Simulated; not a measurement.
Space group Pm-3m (No. 221). a = 3.953 Å, b = 3.953 Å, c = 3.953 Å, α = 90.00°, β = 90.00°, γ = 90.00°
| atom | site | symmetry | x | y | z |
| --- | --- | --- | --- | --- | --- |
| Li | 3d | 4/mm.m | 0.5000 | 0.0000 | 0.0000 |
| Br | 1b | m-3m | 0.5000 | 0.5000 | 0.5000 |
| O | 1a | m-3m | 0.0000 | 0.0000 | 0.0000 |

Equation of state of this Li$_{3}$BrO structure (not necessarily the ground state), with shape and atoms relaxed at each volume where symmetry leaves them free. These are results of DFT r2SCAN, scalar-relativistic, plane waves, PAW, not measurements.

Settings: cutoff 500 eV, Γ-centred mesh 6×6×6 on the computed 5-atom cell, Gaussian smearing of 0.02 eV; no spin polarisation.

```
V (Å³/atom) E − E(largest V) (meV/atom) P (GPa) gap on mesh (eV)
     11.611                         1.51     3.74              5.24
     11.982                        -4.75     1.73              5.21
     12.353                        -6.70     0.00              5.17
     12.723                        -4.94    -1.48              5.13
     13.094                         0.00    -2.75              4.99
```

Question: Fit a third-order Birch–Murnaghan equation to E(V).

Answer: V0 = 12.35 Å³/atom, B0 = 53 GPa, B0' = 4.1.

Wall time of the runs with 5 atoms in the input, where recorded: r2SCAN single point (4 runs), 3.6 to 3.9 s each; r2SCAN cell relaxation, 18 s. They ran on one thread (processor not recorded). This isn't a like-for-like benchmark. The program was a development build.
